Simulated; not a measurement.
# Deforming YbO

```yaml
crystal:
  lattice:
    - [0.00000, 2.37453, 2.37453]
    - [2.37453, 0.00000, 2.37453]
    - [2.37453, 2.37453, 0.00000]
  atoms:
    - { symbol: Yb, position: [0.00000, 0.00000, 0.00000] }
    - { symbol: O, position: [0.50000, 0.50000, 0.50000] }
```

Atom numbers follow the list: Yb1, O2.

Structure from Materials Project entry mp-1216 (possibly hypothetical), not relaxed further.

Semilocal functionals without a Hubbard term describe localised f shells poorly; where the shell is localised, the real material differs.

Spin–orbit coupling is left out, though it moves levels of the heavy atoms by tenths of an eV or more.

These are results of an electronic-structure code, DFT, LDA, all-electron LAPW, scalar-relativistic, not measurements.

Settings: a Γ-centred 10×10×10 k mesh, Fermi–Dirac smearing of 0.01 eV, basis error target 0.5 meV/atom, no spin polarisation.

The unchanged cell is at -7.23 GPa.

In a metal, stresses and small energies carry noise from the k mesh.

x, y and z are the Cartesian axes of the cell as listed; fractional coordinates follow a strain, and an engineering shear is twice the off-diagonal strain component.

With z strained by -4 % at fixed volume: energy change +25 meV/atom; stress change (xx, yy, zz, yz, xz, xy) -3.76, -3.76, 11.57, 0.00, 0.00, 0.00 GPa, compression positive.

With equal xy, yz and zx engineering shear strains of +2 %: energy change +4 meV/atom; stress change (xx, yy, zz, yz, xz, xy) 0.02, 0.02, 0.02, -1.69, -1.69, -1.69 GPa, compression positive.

Task: With this change (atom 1 (Yb) moved by (0.2000, 0.0000, 0.0000) Å), what becomes of the energy and stress and forces?

Result: Energy change +43 meV/atom; stress change (xx, yy, zz, yz, xz, xy) 8.25, 0.24, 0.24, 0.00, 0.00, 0.00 GPa, compression positive; change of the force on Yb1 (-0.936, 0.000, 0.000) eV/Å.

Task: What force constant does this one finite step give for Yb1 along its displacement (all its periodic images move with it)?

Result: k = −ΔF·u/|u|² = 4.68 eV/Å², so the force pulls the atom back.

Timing: 4 timed runs behind this (inputs of 2 atoms) took 14 to 92 s of wall time each, on one thread of Arm Neoverse V1 (where recorded). Launch command of the longest: `dft run input.yaml --threads 1 --pin off --max-ram 3072MiB --backend cpu --events-out ev --progress --plain --runs-dir out`. Some hosts were shared, and the program was a development build.
